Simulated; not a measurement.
# Structure search for Nb₃AlC₂

Level of theory: DFT PBE, scalar-relativistic, plane waves, PAW. All cells share a 420 eV cutoff and Γ-centred k meshes spaced at most about 0.3 Å⁻¹ (about 0.25 or finer for metals, 2π included). Spin is collinear in cells that carry moments; the others ran without spin or lost their moments.

Energies over the elements count from the elements' standard structures at the same level, with no fitted energy shifts.

These are static total energies at zero pressure. Larger cells and other orderings weren't all tried, so the list isn't exhaustive. The reference form of C is held partly by dispersion forces, which this level lacks. The magnetic state reached may not be the lowest.

Invented guesses and database cells were relaxed alike, and ends that match in structure, energy and magnetic state were merged. ΔE counts from the first row. Coordination counts C atoms around Al and Nb (those within 1.25 times the shortest such distance or 1.15 times the sum of covalent radii, 1.27 where that leaves under three; a plus sign parts nearer from farther groups; the shortest distance is added where it exceeds 1.18 times the sum of covalent radii; a slash parts the counts of unlike sites). The ends were matched against large subsets of the Crystallography Open Database and the Materials Project, so a missing match doesn't prove that a structure is unreported.

```csv
#,reached from,type and space group,atoms,Å³/atom,coordination,ΔE (meV/atom),gap on mesh (eV),moments,in databases,checks
1,a Materials Project cell,"MAX phase (312), P6_3/mmc (No. 194)",12,13.5,"Nb 3/6, Al 6 from 3.9 Å",0,0.00,none,Materials Project,no imaginary mode at Γ (other wave vectors untested)
2,random cell,I4/mmm (No. 139),6,14.6,"Nb 2/4, Al 2 from 2.8 Å",370,0.00,none,no match,-
3,random cell,P4mm (No. 99),6,14.9,"Nb 4, Al 4+4 from 3.2 Å",755,0.00,none,no match,-
4,random cell,I-4m2 (No. 119),6,17.1,"Nb 1+2/8 from 3.2 Å, Al 8 from 3.2 Å",1782,0.00,"parallel, 1.3 μB",no match,-
```

The lowest: Space group P6_3/mmc (No. 194), hexagonal, a = 3.124 Å, c = 19.206 Å. Around Al lie 6 Nb at 2.88 Å and 6 Al at 3.12 Å; around Nb on a site of symmetry 3m lie 3 C at 2.18 Å, 3 Al at 2.88 Å and 9 Nb at 3.12–3.13 Å; Nb on a site of symmetry -3m has 6 C at 2.24 Å and 12 Nb at 3.12–3.13 Å; C is surrounded by 6 Nb at 2.18–2.24 Å. Its energy over the elements is −0.57 eV/atom. A negative formation energy is needed for stability but isn't enough: competing phases decide. Materials Project cells can be hypothetical, and an observed structure of this formula, if there is one, may be missing.

```cif
data_structure
_symmetry_space_group_name_H-M 'P 1'
_symmetry_Int_Tables_number 1
_cell_length_a 3.1239
_cell_length_b 3.1239
_cell_length_c 19.2058
_cell_angle_alpha 90.000
_cell_angle_beta 90.000
_cell_angle_gamma 120.000
_cell_volume 162.31
loop_
_atom_site_label
_atom_site_type_symbol
_atom_site_fract_x
_atom_site_fract_y
_atom_site_fract_z
_atom_site_occupancy
Al1 Al 0.00000 0.00000 0.75000 1
Al2 Al 0.00000 0.00000 0.25000 1
Nb1 Nb 0.66667 0.33333 0.36702 1
Nb2 Nb 0.33333 0.66667 0.86702 1
Nb3 Nb 0.33333 0.66667 0.63298 1
Nb4 Nb 0.66667 0.33333 0.13298 1
Nb5 Nb 0.00000 0.00000 0.50000 1
Nb6 Nb 0.00000 0.00000 0.00000 1
C1 C 0.33333 0.66667 0.43097 1
C2 C 0.66667 0.33333 0.93097 1
C3 C 0.33333 0.66667 0.06903 1
C4 C 0.66667 0.33333 0.56903 1
```

The second: Space group I4/mmm (No. 139), tetragonal, a = 4.219 Å, c = 9.858 Å. Al is surrounded by 2 C at 2.77 Å, 4 Nb at 2.98 Å and 8 Nb at 3.24 Å; around Nb on a site of symmetry -4m2 lie 4 C at 2.13 Å, 4 Nb at 2.98 Å, 4 Al at 3.24 Å and 4 Nb at 3.24 Å; Nb on a site of symmetry 4/mmm is surrounded by 2 C at 2.16 Å, 4 Al at 2.98 Å and 8 Nb at 3.24 Å; around C lie 5 Nb at 2.13–2.16 Å and 1 Al at 2.77 Å. Counting C atoms around Al and Nb, the first has Nb 3/6, Al 6 from 3.9 Å and the second has Nb 2/4, Al 2 from 2.8 Å. Shaken at random and relaxed again, row 1 came back. Cells without such a test can be saddle points.

```
Al Nb C
1.0
    -2.10933    2.10933    4.92924
     2.10933   -2.10933    4.92924
     2.10933    2.10933   -4.92924
Al Nb C
1 3 2
Direct
  0.00000 0.00000 0.00000
  0.75000 0.25000 0.50000
  0.25000 0.75000 0.50000
  0.50000 0.50000 0.00000
  0.28136 0.28136 0.00000
  0.71864 0.71864 0.00000
```

Some types were kept out of the candidates beforehand, so the set may lack a known form.
